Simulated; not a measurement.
**PrSn3: equation of state with PBE**

The system is PrSn3.

```xyz
4
Lattice="4.7160 0.0000 0.0000 0.0000 4.7160 0.0000 0.0000 0.0000 4.7160" Properties=species:S:1:pos:R:3 pbc="T T T"
Pr    0.0000    0.0000    0.0000
Sn    2.3580    2.3580    0.0000
Sn    2.3580    0.0000    2.3580
Sn    0.0000    2.3580    2.3580
```

```json
{
 "Program": "unnamed code",
 "Task": "equation of state",
 "Functional": "PBE",
 "Potentials or basis": "built-in PAW",
 "Cutoff": "420 eV",
 "Density cutoff": "1680 eV",
 "k mesh": "6 × 6 × 6",
 "Occupations": "fermi-dirac, width 0.05 eV",
 "Spin": "collinear spin, ferromagnetic start",
 "Starting moments": "[2.0, 0.0, 0.0, 0.0] μB"
}
```

```yaml
Equilibrium_volume: 26.82 Å³/atom
Bulk_modulus: 52 GPa
Pressure_derivative_of_the_bulk_modulus: 4.7
```

Energy against volume, from the lowest point:
```csv
volume (Å³/atom),energy (meV/atom)
24.648,33.63
25.173,18.58
25.697,8.29
26.222,2.25
26.746,0.00
27.271,1.15
27.795,5.34
```

All runs of the series together: 2.1 min on 2 threads of INTEL(R) XEON(R) PLATINUM 8581C CPU @ 2.10GHz (Emerald Rapids), with other jobs on the host.

Caveat: without U or exact exchange the f levels are misplaced, which can close gaps and shift moments and volumes. The state reached can hang on the start; a lower one may exist.
